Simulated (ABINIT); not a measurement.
The system is MnPd.

```
CELL_PARAMETERS angstrom
2.87700 0.00000 0.00000
0.00000 2.87700 0.00000
0.00000 0.00000 3.58500
ATOMIC_POSITIONS crystal
Pd 0.50000 0.50000 0.50000
Mn 0.00000 0.00000 0.00000
```

Base run:

* Program: ABINIT 10.8.3 (patched build)
* Functional: PW91
* Potentials or basis: JTH PAW PBE v2.0
* Cutoff: 844 eV
* k mesh: 7 × 7 × 6
* Occupations: fermi-dirac, width 0.05 eV
* Spin: collinear spin, ferromagnetic start
* Starting moments: [0.0, 4.0] μB

Its results: band gap on the k mesh none (metal or under the smearing width); pressure 3.1 GPa; net moment 4.38 μB per cell; site moments Pd +0.35; Mn +3.80 μB.

Problem. The run is repeated on the same cell with these changes: functional from PW91 to WC. What comes out?

Solution. Band gap on the k mesh none (metal or under the smearing width); pressure -3.2 GPa; net moment 4.39 μB per cell; site moments Pd +0.36; Mn +3.79 μB.

WC binds more tightly than PW91, so the same cell stands under less pressure.

Caveats: the PAW data sets were made with another functional, which shifts forces and pressure a little.

Wall times with 2 atoms in the input: PW91 single point, 3.1 min; WC single point, 3.5 min. They ran on one thread of Arm Neoverse V1. Launch command: `abinit run.abi > log 2>&1`. The times give a sense of scale, and aren't a controlled comparison. The hosts were shared with other jobs.
